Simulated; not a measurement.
**LiPN2: where the heat goes in a short trajectory**

Theory: DFT PBE, scalar-relativistic, plane waves, PAW. Settings: plane waves to 420 eV, k-mesh 2×2×2 (shifted by 0.5, 0.5, 0.5 steps), Fermi–Dirac smearing 0.069 eV. The mesh is coarse. No spin polarisation.

16 atoms start on the lattice sites below (V = 152.0 Å³, 1.02 times the source cell's; static pressure -0.33 GPa, largest force component 0.10 eV/Å) with velocities drawn for 800 K; Langevin thermostat aiming at the same temperature, fixed cell, 129 steps of 1.5 fs.

```
CELL_PARAMETERS angstrom
4.60530 0.00000 0.00000
0.00000 -4.60530 0.00000
0.00000 0.00000 -7.16514
ATOMIC_POSITIONS crystal
Li 0.50000 0.50000 0.00000
Li 0.00000 0.00000 0.50000
Li 0.00000 0.50000 0.25000
Li 0.50000 0.00000 0.75000
P 0.50000 0.50000 0.50000
P 0.00000 0.00000 0.00000
P 0.50000 0.00000 0.25000
P 0.00000 0.50000 0.75000
N 0.66990 0.25000 0.37500
N 0.16990 0.75000 0.87500
N 0.25000 0.16990 0.12500
N 0.75000 0.66990 0.62500
N 0.83010 0.25000 0.87500
N 0.33010 0.75000 0.37500
N 0.25000 0.33010 0.62500
N 0.75000 0.83010 0.12500
```

```
t (fs) T (K) kinetic energy (meV/atom) potential energy over the first frame (meV/atom) P with the kinetic part (GPa)
   0.0    750                       96.9                                               0.0                           0.76
  13.5    437                       56.5                                              76.8                           1.77
  27.0    736                       95.1                                              95.0                           4.15
  40.5    951                      122.9                                             103.6                           7.46
  54.0    961                      124.3                                              91.8                           3.71
  67.5    797                      103.0                                             137.0                           2.24
  81.0   1036                      134.0                                              69.5                           3.04
  94.5    829                      107.1                                              92.7                           4.77
 108.0    693                       89.6                                             110.4                           2.71
 121.5    718                       92.9                                              85.3                           3.55
 135.0    624                       80.6                                             110.4                           5.05
 148.5    677                       87.5                                              75.4                           1.73
 162.0    600                       77.5                                              71.6                           4.59
 175.5    665                       85.9                                             107.1                           6.50
 189.0    959                      123.9                                              89.9                           4.83
```

T counts 3N degrees of freedom. Means over every step of the second half, not only the rows shown: T = 727 K, kinetic energy 94.0 meV/atom, potential energy 95.5 meV/atom, P = 4.27 GPa.

Does the potential energy follow equipartition for harmonic vibrations?

In a harmonic crystal each vibration holds as much potential as kinetic energy on average; T is counted on all 3N degrees of freedom here, and the thermostat also drives the centre of mass, which has no potential energy, so the share is (N − 1)/N of the kinetic energy, 88.1 meV/atom. The run has 95.5, a ratio of 1.08. That is near one, as for a crystal vibrating about its sites. So short a run gives a rough mean.

Split the rise of pressure into the kinetic part and the rest. Can a thermal Grüneisen parameter be estimated?

The program counts the kinetic part as N k_B T/V = 1.06 GPa. The pressure lies 4.60 GPa over the static one in all, so the forces add 3.55 GPa. For a harmonic mode with ω ∝ V^(−γ) and an amplitude that scales with the cell, the forces add (2γ − 2/3)U/V, which needs no equipartition; when U equals the kinetic energy K, this and the kinetic part 2K/(3V) sum to the Mie–Grüneisen γE_th/V. With U = N × 95.5 meV, γ = 1/3 + V ΔP_forces/(2U) = 1.43, for harmonic vibrations a mean over the modes weighted by their potential energy, for uniform scaling of the cell (in a layered or otherwise anisotropic crystal this differs from γ under hydrostatic pressure). Most solids fall between 1 and 3, and tetrahedral, framework and layered ones often lower; anharmonic motion and pressure swings in a cell of 16 atoms make this value uncertain by tenths or more.

Cost: 1 run of about 3.7 core-minutes (earlier runs that led there not counted), on Intel Xeon 6975P-C (Granite Rapids) (shared hosts).